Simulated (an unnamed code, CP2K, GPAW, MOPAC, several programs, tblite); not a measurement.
**MgSe (P6_3mc) from semi-empirical methods to plane-wave DFT**

MgSe (P6_3mc) from a database of computed structures, relaxed with r2SCAN in the unnamed code, was computed with several methods. Space group P6_3mc (No. 186), hexagonal; a = 4.223 Å, c = 6.813 Å in the conventional setting, 26.30 Å³ an atom. Around Mg lie 4 Se at 2.57–2.58 Å; around Se lie 4 Mg at 2.57–2.58 Å. No spin polarisation and no zero-point or thermal motion.

Space group P6_3mc (No. 186). a = 4.223 Å, b = 4.223 Å, c = 6.813 Å, α = 90.00°, β = 90.00°, γ = 120.00°
```json
{"atom": "Mg", "site": "2b", "symmetry": "3m.", "x": "0.6667", "y": "0.3333", "z": "0.4981"}
{"atom": "Se", "site": "2b", "symmetry": "3m.", "x": "0.6667", "y": "0.3333", "z": "0.8769"}
```

Gaps and times are for a single point on this cell; volume and bulk modulus come from each method's own relaxation or energy curve at fixed shape, which is too stiff where a cell has free coordinates or axes. Times are rough, from shared hosts (Arm Neoverse V2), and each method has its own mesh and cell size. A dagger marks a closed or tiny gap in a crystal that DFT finds insulating: a failure of the method or a wrong SCF state. A double dagger marks a value from a curve with shape and coordinates held. PM7 (MOPAC): levels, charges or heat of formation failed a check of plausibility, so no values are given. PM6 (MOPAC), PM7 (MOPAC), GFN1-xTB (tblite), GFN2-xTB (tblite) treat a cluster of cells at its zone centre, which samples few k points: where these miss a band edge, the gap comes out too large for that reason alone. Gaps from k meshes are read at a limited set of points (mesh, symmetry points, PBE's band edges), so each method's own least gap may be somewhat smaller. xTB and the PM methods were fitted mostly to molecules, and can miss a solid's gap by electronvolts. Minimal bases can be far off for gaps. GLLB-SC's gap includes the derivative discontinuity. d marks a direct gap, i an indirect one (no mark: not told apart), a dash a value that wasn't computed or didn't pass its checks.

| method | kind | gap (eV) | own volume (Å³/atom) | bulk modulus (GPa) | atoms computed | processor time |
| --- | --- | --- | --- | --- | --- | --- |
| light PBE (260 eV and a coarse mesh) | light plane-wave | 2.65 d | – | – | 4 | 2.4 s |
| GFN1-xTB (tblite) | tight binding | 0.01† | 25.19‡ | 43‡ | 72 | – |
| PM6 (MOPAC) | semi-empirical | 2.49 | – | – | 72 | – |
| PM7 (MOPAC) | semi-empirical | – | – | – | 72 | – |
| GFN2-xTB (tblite) | tight binding | 2.59 | 26.72‡ | 33‡ | 72 | – |
| PBE/SZV (CP2K) | small basis | 1.70 d | – | – | 4 | – |
| PBE/DZVP (CP2K) | small basis | 2.51 d | – | – | 4 | – |
| PBE | semilocal | 2.66 d | 26.92 | 45‡ | 4 | 18 s |
| r2SCAN | semilocal | 3.35 d | 26.30 | 50‡ | 4 | 42 s |
| GLLB-SC (GPAW) | model potential | 5.00 | – | – | 4 | – |
| PBE/single zeta (GPAW) | small basis | 2.45 d | – | – | 4 | – |

Against r2SCAN (3.35 eV) and with closed or daggered gaps left aside, the nearest gap at the points sampled is that of PBE (-0.69 eV) and the farthest that of PBE/SZV (CP2K) (-1.65 eV). r2SCAN is only a yardstick of convenience: semilocal gaps usually lie below measured ones, which GLLB-SC and hybrids aim to mend.

Volumes against r2SCAN's: PBE +2.3 %.

The runs are scalar-relativistic, without spin-orbit coupling.
